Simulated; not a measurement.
**BiSI (100): surface energy and levels**

This session takes BiSI and sets out to cut the (100) surface, relax it and get its surface energy and levels.

Computed with an electronic-structure code (DFT PBE+D3(BJ), scalar-relativistic, plane waves, PAW, unless a step's input says otherwise).

2 further runs of the same task are left out: 2 set aside as unsound or not needed.

**1. The system as given**

Symmetry: Pnma, No. 62, orthorhombic system. Conventional cell: a = 8.463 Å, b = 4.158 Å, c = 10.199 Å, α = 90.00°, β = 90.00°, γ = 90.00°. Bi (site symmetry m) has 4 S at 2.62 to 3.73 Å and 4 I at 3.22 to 3.68 Å as nearest neighbours. S (site symmetry m) is surrounded by 3 Bi at 2.62 to 2.75 Å. Around I (site symmetry m) lie 4 Bi at 3.22 to 3.68 Å.

Structure file:

```cif
data_structure
_symmetry_space_group_name_H-M 'Pnma'
_symmetry_Int_Tables_number 62
_cell_length_a 8.4625
_cell_length_b 4.1575
_cell_length_c 10.1990
_cell_angle_alpha 90.000
_cell_angle_beta 90.000
_cell_angle_gamma 90.000
_cell_volume 358.83
loop_
_atom_site_label
_atom_site_type_symbol
_atom_site_symmetry_multiplicity
_atom_site_Wyckoff_symbol
_atom_site_fract_x
_atom_site_fract_y
_atom_site_fract_z
_atom_site_occupancy
Bi1 Bi 4 c 0.13734 0.25000 0.87708 1
S1 S 4 c 0.83926 0.25000 0.94768 1
I1 I 4 c 0.50778 0.25000 0.16843 1
```

It is the result of an earlier relaxation at this level (volume 29.90 Å³/atom; gap on the mesh: 1.74 eV).

**2. The bulk's band edges**

input.yaml reads:

```yaml
crystal:
  lattice:
    - [8.4625033428, 0.0, 0.0]
    - [0.0, 4.1575440002, 0.0]
    - [0.0, 0.0, 10.1990212496]
  atoms:
    - { symbol: Bi, position: [0.1373433049, 0.25, 0.8770779508] }
    - { symbol: Bi, position: [0.8626566951, 0.75, 0.1229220492] }
    - { symbol: Bi, position: [0.6373433049, 0.25, 0.6229220492] }
    - { symbol: Bi, position: [0.3626566951, 0.75, 0.3770779508] }
    - { symbol: S, position: [0.8392616677, 0.25, 0.947682719] }
    - { symbol: S, position: [0.1607383323, 0.75, 0.052317281] }
    - { symbol: S, position: [0.3392616677, 0.25, 0.552317281] }
    - { symbol: S, position: [0.6607383323, 0.75, 0.447682719] }
    - { symbol: I, position: [0.5077849312, 0.25, 0.1684319445] }
    - { symbol: I, position: [0.4922150688, 0.75, 0.8315680555] }
    - { symbol: I, position: [1.0077849312, 0.25, 0.3315680555] }
    - { symbol: I, position: [-0.0077849312, 0.75, 0.6684319445] }
basis:
  ecutwfc: 420
kpoints:
  mp_grid: { grid: [4, 8, 4] }
  band_path: { path: [VBM, CBM], npoints: 2 }
hamiltonian:
  xc: pbe
  dispersion: d3bj
scf:
  occupations: { method: gaussian, width: 0.02 }
output:
  forces: true
  stress: true
  eigenvalues: true
```

Command:

```
$ dft run input.yaml --threads 2 --pin off --max-ram 5120MiB --backend cpu --events-out ev --progress --plain --runs-dir out
```

What it wrote (excerpt; [...] marks lines left out):

```text
[...]
SCF converged after 6 iterations
Free energy (F): -83255.326598 eV
[...]
E sigma→0 (E₀):  -83255.326598 eV
Fermi energy:    8.260437 eV
[...]
--- Forces (eV/Å), atoms counted from 1 ---
  atom   1  Bi     0.00415905     0.00000000     0.00149676
  atom   2  Bi    -0.00415905     0.00000000    -0.00149676
  atom   3  Bi     0.00415905     0.00000000    -0.00149676
  atom   4  Bi    -0.00415905     0.00000000     0.00149676
  atom   5  S     -0.00382112    -0.00000000    -0.00171699
  atom   6  S      0.00382112    -0.00000000     0.00171699
  atom   7  S     -0.00382112    -0.00000000     0.00171699
  atom   8  S      0.00382112    -0.00000000    -0.00171699
[...]
--- Stress (GPa, compression-positive) ---
       -0.013887       0.000000       0.000000
        0.000000      -0.013496       0.000000
        0.000000       0.000000      -0.018283
  P = ⅓ Tr σ = -0.0152 GPa (-0.152 kbar)
--- Band table (eV; the first three rows and the last of 45) ---
[...]
```

It took 3.8 min on 2 threads of Arm Neoverse V2, shared host; peak memory 1.3 GiB.

This run fixes the bulk's energy and where its band edges lie against its mean electrostatic potential. Its energy with the smearing taken to zero: -6937.9439 eV/atom.

**3. Cutting the (100) slab**

Planes are indexed in the bulk's conventional cell (Pnma (No. 62)), a = 8.463 Å, b = 4.158 Å, c = 10.199 Å, α = 90.00°, β = 90.00°, γ = 90.00°.

Cut from the relaxed bulk: a (100) slab, 11.2 Å thick as cut, with 15 Å of vacuum; its outer planes are BiS (top) and BiS (bottom).

The slab as cut. Layers, bottom to top:

```
plane  atoms per cell  height over the lowest (Å)
    1             BiS                        0.00
    2              I2                        1.26
    3             BiS                        2.52
    4             BiS                        4.23
    5              I2                        5.49
    6             BiS                        6.75
    7             BiS                        8.46
    8              I2                        9.72
    9             BiS                       10.99
```

[end of part 1 of 3]
